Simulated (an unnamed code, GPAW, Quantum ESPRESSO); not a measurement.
**Equation of state of MnRh under PBEsol**

```yaml
crystal:
  lattice:
    - [3.04400, 0.00000, 0.00000]
    - [0.00000, 3.04400, 0.00000]
    - [0.00000, 0.00000, 3.04400]
  atoms:
    - { symbol: Rh, position: [0.50000, 0.50000, 0.50000] }
    - { symbol: Mn, position: [0.00000, 0.00000, 0.00000] }
```

The cell was scaled at fixed shape and fractions and run with GPAW, PAW data sets generated for this functional, cutoff 600 eV; PBEsol, k mesh 9 × 9 × 9 on the cell of 2 atoms, fermi-dirac occupations of 0.05 eV, collinear spin, ferromagnetic start, no spin-orbit coupling. Energies are those that the program minimises, any entropy of the smearing included. For a metal such a mesh isn't converged to the digits shown. The magnetic state is the one that the start led to, which needn't be the lowest.

```csv
V (Å³/atom),energy over the lowest row (meV/atom)
13.2566,1.72
13.5386,0.00
13.8207,?
14.1028,17.93
14.3848,35.85
14.6669,58.88
14.9489,86.43
```

Task: Fit the third-order Birch-Murnaghan form, give V0, B0 and B′, and predict the energy left open.

Result: With y = (V0/V)^(2/3), E = E0 + (9 V0 B0/16) [(y - 1)³ B′ + (y - 1)² (6 - 4y)]. Least squares through the rows shown give V0 = 13.4579 Å³/atom, E0 = -0.29 meV, B0 = 206.8 GPa (1 eV/Å³ = 160.218 GPa) and B′ = 4.91, with a largest miss of 0.04 meV. At V = 13.8207 the form with these constants gives 5.70 meV; the run gave 5.70 meV an atom. Other set-ups at this level, from all their volumes (Å³/atom, GPa): unnamed code, all-electron LAPW, scalar-relativistic: V0 13.332, B0 207.8; Quantum ESPRESSO, GBRV 1.5 PBEsol: V0 13.360, B0 207.3.

Wall-clock times with 2 atoms in the input: PBEsol equation of state in the unnamed code, 59 s on 2 threads of Intel Xeon 6975P-C (Granite Rapids). The hosts were shared with other jobs. The unnamed code was a development build. The version of Quantum ESPRESSO was 7.5.
